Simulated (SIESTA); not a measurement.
The system is ZrO2.

```
Zr O
1.0
     5.14870    0.00000    0.00000
     0.00000    5.20230    0.00000
    -0.84776    0.00000    5.25516
Zr O
4 8
Cartesian
  0.8210 2.3946 3.7259
  3.0560 4.9958 4.1568
  3.4799 2.8077 1.5293
  1.2449 0.2065 1.0983
  -0.3601 0.8766 4.4474
  4.2372 3.4777 3.4353
  4.6611 4.3257 0.8077
  0.0637 1.7246 1.8199
  1.4816 3.8710 5.1459
  2.3954 1.2699 2.7369
  2.8193 1.3313 0.1093
  1.9055 3.9324 2.5183
```

| Item | Value |
| --- | --- |
| Program | SIESTA 5.4.2 |
| Task | single point |
| Functional | PBE |
| Potentials or basis | PseudoDojo 0.4 standard (PBE files) |
| Basis | DZP (energy shift 0.003 Ry; two zetas on semicore shells) |
| Grid cutoff | 800 Ry |
| Energy shift | 0.003 Ry |
| k mesh | 5 × 5 × 5 |
| Occupations | fermi-dirac, width 0.05 eV |
| Spin | no spin polarisation |

On this cell: pressure 10.5 GPa; largest force 0.350 eV/Å; band gap on the k mesh 3.48 eV, indirect (least direct gap 3.55 eV).

The same run follows on a disturbed copy (atoms moved at random, drawn with an rms of 0.05 Å):

```
CELL_PARAMETERS angstrom
5.14870 0.00000 0.00000
0.00000 5.20230 0.00000
-0.84776 0.00000 5.25516
ATOMIC_POSITIONS crystal
Zr 0.27209 0.46094 0.70766
Zr 0.72466 0.95978 0.78699
Zr 0.73566 0.54447 0.29032
Zr 0.27946 0.03798 0.20890
O 0.06237 0.15917 0.84232
O 0.92925 0.66522 0.65365
O 0.92736 0.84025 0.15603
O 0.06389 0.32970 0.34891
O 0.45815 0.75296 0.98770
O 0.55011 0.24035 0.51975
O 0.54967 0.25014 0.02449
O 0.45197 0.75389 0.48110
```

Problem. What does the disturbed cell give?

Solution. The energy moves by +17.2 meV/atom; pressure 11.5 GPa; largest force 1.673 eV/Å; band gap on the k mesh 3.63 eV, indirect (least direct gap 3.68 eV).

Forces on the atoms (eV/Å):
```
Zr   0.936 -0.389  0.686
Zr  -1.051  0.212 -0.017
Zr  -1.560 -0.390 -0.460
Zr   0.363  0.126  0.400
O    1.011  0.874 -0.057
O    0.305 -0.086  0.363
O    0.489 -0.109  0.258
O    0.631 -0.242 -0.162
O   -0.688 -1.079 -0.666
O   -0.130  0.252  0.011
O    0.092  0.914 -0.403
O   -0.398 -0.087  0.044
```

Stress tensor (GPa, compression positive):
```
13.20 -0.24  0.40
-0.24 11.88 -0.39
 0.40 -0.39  9.52
```

Caveats: an odd mesh through Γ misses points on the zone boundary, where band edges often lie; the basis of atomic orbitals isn't converged, which shifts pressures, moduli and gaps.

Timing: of two timed runs behind this (PBE single point; inputs of 12 atoms), the shorter took 3.2 min of wall time and the longer 3.4 min, on one thread of Intel Xeon 6975P-C (Granite Rapids). Launch command: `siesta < ZrO2.fdf > ZrO2.out 2>&1`. The hosts were shared with other jobs, which can slow a run.
